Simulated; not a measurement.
# K2S: the band gap up the ladder of functionals

An exercise on one series of results from a longer session: the logs are not shown, and one member is left open.

Program: an electronic-structure code. PAW datasets, plane waves. No spin polarisation and no zero-point or thermal motion.

## The structure to begin with

The cell was relaxed beforehand with r2SCAN.

The symmetry is Fm-3m (No. 225, cubic); conventional cell a = 7.405 Å, 33.84 Å³ an atom. K has 4 S at 3.21 Å; S has 8 K at 3.21 Å.

Structure file:

Space group Fm-3m (No. 225). a = 7.405 Å, b = 7.405 Å, c = 7.405 Å, α = 90.00°, β = 90.00°, γ = 90.00°
```
atom  site  symmetry       x       y       z
   K    8c      -43m  0.2500  0.7500  0.7500
   S    4a      m-3m  0.0000  0.0000  0.0000
```

The first run:

Input file input.yaml:

```yaml
crystal:
  lattice:
    - [0.0, 3.7027187156, 3.7027187156]
    - [3.7027187156, 0.0, 3.7027187156]
    - [3.7027187156, 3.7027187156, 0.0]
  atoms:
    - { symbol: K, position: [0.25, 0.25, 0.25] }
    - { symbol: K, position: [0.75, 0.75, 0.75] }
    - { symbol: S, position: [0.0, 0.0, 0.0] }
kpoints:
  mp_grid: { grid: [6, 6, 6] }
  band_path:
    path:
      - [[0.0, 0.0, 0.0], [0.5, 4.429374735333e-35, 0.5], [0.625, 0.25, 0.625]]
      - [[0.375, 0.375, 0.75], [0.0, 0.0, 0.0], [0.5, 0.5, 0.5], [0.5, 0.25, 0.75], [0.5, 4.429374735333e-35, 0.5]]
    npoints: 10
hamiltonian:
  xc: pbe
scf:
  occupations: { method: fermi_dirac, width: 0.02 }
  n_extra_bands: 4
output:
  forces: true
  stress: true
  eigenvalues: true
```

On the command line:

```sh
$ dft run input.yaml --threads 2 --pin off --max-ram 2211MiB --backend cpu --events-out ev --progress --plain --runs-dir out
```

Steps of the session up to this table: PBE band path; r2SCAN at the same geometry; HSE06 at the same geometry; Single point with PBE0; LDA at the same geometry; One-shot GW from PBE; G0W0 on PBE; Single point with DDH-PBE0; Hartree-Fock; Single point with r2SCAN0.

One table of the session follows, with a row left open; its other results are not shown here.

```
                     level  gap (eV)
                       PBE      2.38
                    r2SCAN      2.75
                     HSE06      3.31
                      PBE0      4.01
                       LDA         ?
G0W0@PBE (303 empty bands)      3.89
G0W0@PBE (752 empty bands)      3.98
                  DDH-PBE0      4.50
              Hartree-Fock      9.00
                   r2SCAN0      4.17
```

**Question.** Estimate the row for LDA.

The run gave: gap (eV): 2.11. In the column «gap (eV)» it is the lowest.

Meshes: PBE 6×6×6, r2SCAN 6×6×6, HSE06 4×4×4, PBE0 4×4×4, LDA 6×6×6, DDH-PBE0 4×4×4, Hartree-Fock 4×4×4, r2SCAN0 4×4×4

The gap runs from 2.11 eV (LDA) to 9.00 eV (Hartree-Fock). PBE reaches 60 % of the G0W0@PBE value, and r2SCAN 69 %. PBE0 lies 0.70 eV above HSE06, which differs from it by screening the long-range exchange. Hartree-Fock lies above G0W0@PBE by 5.0 eV. The G0W0 figures hold for the stated bands, cutoff and mesh and aren't extrapolated.

Limits of these values: Warnings in the runs' records: stress scf threshold loose, stress exchange threshold loose.

Cost: 10 timed runs behind this (inputs of 3 atoms) took 2.2 s to 21 min of wall time each (median 78 s), on 2 threads of Arm Neoverse N1. Of these: LDA single point, 2.2 s; PBE band structure, 3.6 s; r2SCAN single point, 6 s; HSE06 single point, 70 s; PBE0 single point, 71 s; r2SCAN0 single point, 92 s. This isn't a like-for-like benchmark. The hosts were shared with other jobs. The program was a development build.
